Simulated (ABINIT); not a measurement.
# NbTe2 (P-3m1) in ABINIT: optical spectrum with WC

Aim: the optical spectrum of NbTe2 with WC.

All numbers are computed with ABINIT 10.8.3 (patched build); they aren't measurements. Logs are shortened: lines on timing, memory, paths and dates and some standing lists are left out, and cuts for length are marked. The log counts tension as positive stress, the text compression.

### Step 1. The structure

It takes space group P-3m1 (No. 164, trigonal). The conventional cell has a = 3.720 Å, b = 3.720 Å, c = 7.148 Å, α = 90.00°, β = 90.00°, γ = 120.00°. Te (site symmetry 3m) is surrounded by 3 Nb at 2.81 Å. Nb (site symmetry -3m) has 6 Te at 2.81 Å as nearest neighbours.

Measurements of this composition are mostly on another form, of space group No. 12.

### Step 2. Optical spectrum, WC

Input file run.abi:

```
# Datasets
ndtset 3

# Pseudopotentials
pp_dirpath "./"
pseudos "Te.upf, Nb.upf"

# Structure
acell 7.0306581664 7.0306581663 13.5082658911
rprim
     1.0000000000     0.0000000000     0.0000000000
    -0.5000000000     0.8660254038     0.0000000000
     0.0000000000     0.0000000000     1.0000000000
ntypat 2
znucl 52 41
natom 3
typat 1 1 2
xred
            1/3            2/3   0.2543677700
            2/3            1/3   0.7456322300
            0.0            0.0            0.0

# Plane-wave basis
ecut 1115.666836 eV

# k points
ngkpt 8 8 4
nshiftk 1
shiftk 0.0 0.0 0.5
istwfk *1

# Exchange and correlation
ixc 23

# Bands and occupations
occopt 3
tsmear 0.05 eV

# SCF cycle
nstep 80
npulayit 4

# Output
iomode 3
prteig 0
prtebands 0

# Dataset 1: ground state
nband1 27
tolvrs1 1.0e-12
prtden1 1
prtwf1 0
kptopt1 1

# Dataset 2: empty bands at fixed density
iscf2 -3
getden2 1
nband2 32
nbdbuf2 4
tolwfr2 1.0e-12
nstep2 120
prtden2 0
kptopt2 1

# Dataset 3: wave functions and velocity matrix elements in the full zone
optdriver3 8
wfk_task3 "wfk_optics_fullbz"
getwfk3 2
nband3 28
kptopt3 1
prtevk3 1
inclvkb3 2
```

Input file optic.abi:

```
&FILES
 ddkfile_1 = 'runo_DS3_1_EVK.nc',
 ddkfile_2 = 'runo_DS3_2_EVK.nc',
 ddkfile_3 = 'runo_DS3_3_EVK.nc',
 wfkfile = 'runo_DS3_WFK.nc'
/
&PARAMETERS
 broadening = 0.001837,
 domega = 0.002,
 maxomega = 0.8,
 scissor = 0.000000,
 tolerance = 0.002
/
&COMPUTATIONS
 num_lin_comp = 2,
 lin_comp = 11,33,
 num_nonlin_comp = 0
/
```

Potentials or basis: PseudoDojo NC SR PBEsol v0.4.1 standard.

On the command line:

```sh
$ abinit run.abi > log 2>&1
$ optic optic.abi > optic.log 2>&1
```

run.abo:

```text
.Version 10.8.3 of ABINIT
 DATASET    1 : space group P-3 m 1 (#164); Bravais hP (primitive hexag.)
================================================================================
 Values of the parameters that define the memory need for DATASET  1.
     intxc =       0    ionmov =       0      iscf =       7    lmnmax =       6
     lnmax =       6     mgfft =      80  mpssoang =       3    mqgrid =    3894
     natom =       3  nloc_mem =       1    nspden =       1   nspinor =       1
    nsppol =       1      nsym =      12    n1xccc =    2501    ntypat =       2
    occopt =       3   xclevel =       2
       mpw =        7283          nfft =      162000          nkpt =          30
================================================================================
================================================================================
[... 13 lines left out ...]
 DATASET    3 : space group P-3 m 1 (#164); Bravais hP (primitive hexag.)
================================================================================
 Values of the parameters that define the memory need for DATASET  3.
     intxc =       0    ionmov =       0      iscf =       7    lmnmax =       6
     lnmax =       6     mgfft =      80  mpssoang =       3    mqgrid =    3894
     natom =       3  nloc_mem =       1    nspden =       1   nspinor =       1
    nsppol =       1      nsym =      12    n1xccc =    2501    ntypat =       2
    occopt =       3   xclevel =       2
       mpw =        7283          nfft =      162000          nkpt =          30
================================================================================
================================================================================

--------------------------------------------------------------------------------
------------- Echo of variables that govern the present computation ------------
--------------------------------------------------------------------------------
 -outvars: echo values of preprocessed input variables --------
            acell      7.0306581664E+00  7.0306581663E+00  1.3508265891E+01 Bohr
              amu      1.27600000E+02  9.29063800E+01
             ecut      4.10000000E+01 Hartree
           getden1          0
           getden2          1
           getden3          0
           getwfk1          0
           getwfk2          0
           getwfk3          2
             iscf1          7
             iscf2         -3
             iscf3          7
              ixc          23
           jdtset        1    2    3
         kptrlatt        8    0    0      0    8    0      0    0    4
          kptrlen      5.40330636E+01
            natom           3
            nband1         27
            nband2         32
            nband3         28
           nbdbuf1          0
           nbdbuf2          4
           nbdbuf3          0
           ndtset           3
            ngfft          45      45      80
             nkpt          30
         npulayit           4
            nstep1         80
            nstep2        120
            nstep3         80
             nsym          12
           ntypat           2
           occopt           3
        optdriver1          0
        optdriver2          0
        optdriver3          8
           prtden1          1
           prtden2          0
           prtden3          1
        prtebands           0
           prteig           0
           prtevk1          0
           prtevk2          0
           prtevk3          1
            prtwf1          0
            prtwf2          1
            prtwf3          1
            rprim      1.0000000000E+00  0.0000000000E+00  0.0000000000E+00
                      -5.0000000000E-01  8.6602540380E-01  0.0000000000E+00
                       0.0000000000E+00  0.0000000000E+00  1.0000000000E+00
           shiftk      0.00000000E+00  0.00000000E+00  5.00000000E-01
          spgroup         164
           tolvrs1     1.00000000E-12
           tolvrs2     0.00000000E+00
           tolvrs3     0.00000000E+00
           tolwfr1     0.00000000E+00
           tolwfr2     1.00000000E-12
           tolwfr3     0.00000000E+00
           tsmear      1.83746611E-03 Hartree
            typat      1  1  2
         wfk_task1          0
         wfk_task2          0
         wfk_task3          7
           xangst      1.7638759914E-11  2.1480109362E+00  1.8182885997E+00
                       1.8602320384E+00  1.0740054681E+00  5.3299778638E+00
                       0.0000000000E+00  0.0000000000E+00  0.0000000000E+00
            xcart      3.3332425438E-11  4.0591523850E+00  3.4360674713E+00
                       3.5153290832E+00  2.0295761925E+00  1.0072198420E+01
[... 221 lines left out ...]
         ecut(hartree)=     41.000   => boxcut(ratio)=   2.05463
--------------------------------------------------------------------------------

================================================================================

--- !BeginCycle
iteration_state: {dtset: 2, }
solver: {iscf: -3, nstep: 120, nline: 4, wfoptalg: 0, }
tolerances: {tolwfr: 1.00E-12, }
...

     iter   Etot(hartree)      deltaE(h)  residm     vres2
 Non-SCF case, kpt    1 (  0.00000  0.00000  0.12500), residuals and eigenvalues=
  9.52E-13  4.91E-13  6.46E-13  3.58E-13  1.88E-13  1.53E-13  1.50E-13  9.01E-13
  4.57E-13  2.45E-13  2.47E-13  1.62E-13  2.55E-13  3.18E-13  8.02E-13  3.21E-13
  4.16E-13  6.85E-13  5.51E-13  3.85E-13  5.23E-13  1.96E-13  4.22E-13  5.61E-13
  6.15E-13  4.67E-13  3.14E-13  7.29E-13  6.39E-13  5.87E-09  3.00E-07  1.39E-06
 -1.7938E+00 -1.1087E+00 -1.1087E+00 -1.1086E+00 -1.1086E+00 -1.1074E+00
 -1.1074E+00 -1.1074E+00 -1.1074E+00 -1.1069E+00 -1.1068E+00 -9.1394E-01
 -9.1394E-01 -9.1330E-01 -2.1807E-01 -1.7936E-01  4.8049E-02  1.6156E-01
  1.6156E-01  1.9752E-01  2.3930E-01  2.4182E-01  2.4182E-01  2.7554E-01
  2.7554E-01  3.7108E-01  3.7108E-01  4.3088E-01  4.3950E-01  5.3951E-01
  5.3951E-01  5.5740E-01
 prteigrs : prtvol=0 or 1, do not print more k-points.

--- !ResultsGS
iteration_state: {dtset: 2, }
comment   : Summary of ground state results
lattice_vectors:
- [  7.0306582,   0.0000000,   0.0000000, ]
- [ -3.5153291,   6.0887286,   0.0000000, ]
- [  0.0000000,   0.0000000,  13.5082659, ]
lattice_lengths: [   7.03066,    7.03066,   13.50827, ]
lattice_angles: [ 90.000,  90.000, 120.000, ] # degrees, (23, 13, 12)
lattice_volume:   5.7825873E+02
convergence: {deltae:  0.000E+00, res2:  0.000E+00, residm:  9.935E-13, diffor:  0.000E+00, }
etotal    :  -2.71953140E+02
entropy   :   0.00000000E+00
fermie    :   2.42061592E-01
cartesian_stress_tensor: null
pressure_GPa: null
xred      :
- [  3.3333E-01,   6.6667E-01,   2.5437E-01, Te]
- [  6.6667E-01,   3.3333E-01,   7.4563E-01, Te]
- [  0.0000E+00,   0.0000E+00,   0.0000E+00, Nb]
cartesian_forces: null
force_length_stats: {min: null, max: null, mean: null, }
...

 Integrated electronic density in atomic spheres:
 ------------------------------------------------
 Atom  Sphere_radius  Integrated_density
    1        2.00000         11.96751223
    2        2.00000         11.96751223
    3        2.00000          9.36907747
================================================================================

 ----iterations are completed or convergence reached----

 Mean square residual over all n,k,spin=   48.664E-14; max=  99.346E-14
 reduced coordinates (array xred) for    3 atoms
       0.333333333333      0.666666666667      0.254367770000
       0.666666666667      0.333333333333      0.745632230000
       0.000000000000      0.000000000000      0.000000000000

 cartesian coordinates (angstrom) at end:
    1      0.00000000001764     2.14801093624959     1.81828859969619
    2      1.86023203840079     1.07400546812479     5.32997786384277
    3      0.00000000000000     0.00000000000000     0.00000000000000
 length scales=  7.030658166400  7.030658166300 13.508265891100 bohr
              =  3.720464076784  3.720464076731  7.148266463539 angstroms
 Eigenvalues (hartree) for nkpt=  30  k points:
 kpt#   1, nband= 32, wtk=  0.00781, kpt=  0.0000  0.0000  0.1250 (reduced coord)
  -1.79384   -1.10871   -1.10871   -1.10861   -1.10861   -1.10744   -1.10744   -1.10743
  -1.10743   -1.10686   -1.10681   -0.91394   -0.91394   -0.91330   -0.21807   -0.17936
   0.04805    0.16156    0.16156    0.19752    0.23930    0.24182    0.24182    0.27554
   0.27554    0.37108    0.37108    0.43088    0.43950    0.53951    0.53951    0.55740
      occupation numbers for kpt#   1
   2.00000    2.00000    2.00000    2.00000    2.00000    2.00000    2.00000    2.00000
   2.00000    2.00000    2.00000    2.00000    2.00000    2.00000    2.00000    2.00000
   2.00000    2.00000    2.00000    2.00000    1.63673    1.06538    1.06538    0.00000
   0.00000    0.00000    0.00000    0.00000    0.00000    0.00000    0.00000    0.00000
 prteigrs : prtvol=0 or 1, do not print more k-points.

--- !EnergyTerms
iteration_state     : {dtset: 2, }
comment             : Components of total free energy in Hartree
kinetic             :  1.31936749791715E+02
hartree             :  6.90778158812448E+01
xc                  : -6.20409029053474E+01
Ewald energy        : -1.57740604310561E+02
psp_core            :  6.95095577281126E+00
local_psp           : -2.08650074382649E+02
non_local_psp       : -5.14862795701386E+01
internal            : -2.71952339722926E+02
'-kT*entropy'       : -8.01461239272341E-04
total_energy        : -2.71953141184165E+02
...

--- !EnergyTermsDC
iteration_state     : {dtset: 2, }
comment             : '"Double-counting" decomposition of free energy'
band_energy         : -3.00340434641310E+01
Ewald energy        : -1.57740604310561E+02
psp_core            :  6.95095577281126E+00
xc_dc               : -9.11286466306890E+01
internal            : -2.71952338632570E+02
'-kT*entropy'       : -8.01461239272341E-04
total_energy_dc     : -2.71953140093810E+02
...

================================================================================
== DATASET  3 ==================================================================

--- !DatasetInfo
iteration_state: {dtset: 3, }
dimensions: {natom: 3, nkpt: 30, mband: 28, nsppol: 1, nspinor: 1, nspden: 1, mpw: 7283, }
cutoff_energies: {ecut:  41.0, pawecutdg:  -1.0, }
electrons: {nelect:   4.50000000E+01, charge:   0.00000000E+00, occopt:   3.00000000E+00, tsmear:   1.83746611E-03, }
meta: {optdriver: 8, wfk_task: 7, }
...

 mkfilename : getwfk/=0, take file _WFK from output of DATASET   2.

 Exchange-correlation functional for the present dataset will be:
  GGA: Wu Cohen functional - ixc=23
  Z. Wu and R. E. Cohen, PRB 73, 235116 (2006)

--------------------------------------------------------------------------------

 Computation of velocity matrix elements (DDK)

 Parameters extracted from the Abinit header:
    ecut:     41.0
    nkpt:    256
    mband:   32
    nsppol:  1
    nspinor: 1
    useylm:  0
    inclvkb: 2
    bmin: 1, bmax: 32
    Computing diagonal and off-diagonal matrix elements
    Between band index bmin: 1, bmax: 32

== END DATASET(S) ==============================================================
================================================================================

 -outvars: echo values of variables after computation  --------
            acell      7.0306581664E+00  7.0306581663E+00  1.3508265891E+01 Bohr
           etotal1    -2.7195314009E+02
           etotal2    -2.7195314009E+02
           etotal3     0.0000000000E+00
            fcart1    -0.0000000000E+00  1.7689375960E-28 -9.8808456042E-04
                      -0.0000000000E+00 -1.7689375960E-28  9.8808456042E-04
                      -0.0000000000E+00 -0.0000000000E+00 -0.0000000000E+00
            fcart3     0.0000000000E+00  0.0000000000E+00  0.0000000000E+00
                       0.0000000000E+00  0.0000000000E+00  0.0000000000E+00
                       0.0000000000E+00  0.0000000000E+00  0.0000000000E+00
            rprim      1.0000000000E+00  0.0000000000E+00  0.0000000000E+00
                      -5.0000000000E-01  8.6602540380E-01  0.0000000000E+00
                       0.0000000000E+00  0.0000000000E+00  1.0000000000E+00
           strten1     1.1609239106E-04  1.1609239097E-04  7.2451877905E-05
                       0.0000000000E+00  0.0000000000E+00 -9.9665109109E-14
           strten3     0.0000000000E+00  0.0000000000E+00  0.0000000000E+00
                       0.0000000000E+00  0.0000000000E+00  0.0000000000E+00
           xangst      1.7638759914E-11  2.1480109362E+00  1.8182885997E+00
                       1.8602320384E+00  1.0740054681E+00  5.3299778638E+00
                       0.0000000000E+00  0.0000000000E+00  0.0000000000E+00
             xred      3.3333333333E-01  6.6666666667E-01  2.5436777000E-01
                       6.6666666667E-01  3.3333333333E-01  7.4563223000E-01
                       0.0000000000E+00  0.0000000000E+00  0.0000000000E+00
 Calculation completed.
```

It took 9.5 min on 1 thread of Arm Neoverse V1, shared host; peak memory 1 GiB.

What came out:

```
Free energy   : -7400.2219 eV
Pressure      : -3.0 GPa
Largest force : 0.051 eV/Å
```

Forces in eV/Å, atoms in the order of the input:
```
Te   0.000  0.000 -0.051
Te   0.000  0.000  0.051
Nb   0.000  0.000  0.000
```

Dielectric function (mean over the directions given):
| energy (eV) | real part | imaginary part |
| --- | --- | --- |
| 0.33 | 30.32 | 4.25 |
| 1.31 | 11.19 | 24.38 |
| 2.29 | 5.92 | 7.74 |
| 3.37 | 10.21 | 11.45 |
| 4.35 | 1.68 | 9.95 |
| 5.44 | -1.55 | 5.50 |
| 6.42 | -0.82 | 7.40 |
| 7.51 | -1.55 | 5.42 |
| 8.49 | -2.73 | 5.39 |
| 9.58 | -2.58 | 2.65 |
| 10.56 | -2.60 | 1.56 |
| 11.65 | -1.40 | 0.89 |
| 12.63 | -1.41 | 0.54 |
| 13.71 | -0.93 | 0.11 |
| 14.69 | -0.45 | 0.05 |
| 15.78 | -0.14 | 0.02 |
| 16.76 | 0.05 | 0.01 |
| 17.85 | 0.21 | 0.01 |
| 18.83 | 0.32 | 0.01 |
| 19.92 | 0.42 | 0.01 |

Caveat: the intraband (Drude) term is left out; spectra need much finer meshes, so this one isn't converged; independent-particle spectra lack excitons; the potentials were made for another functional, which shifts forces and pressure; this functional lacks dispersion, which binds the layers, so the pressure and a relaxed spacing across them are unreliable.
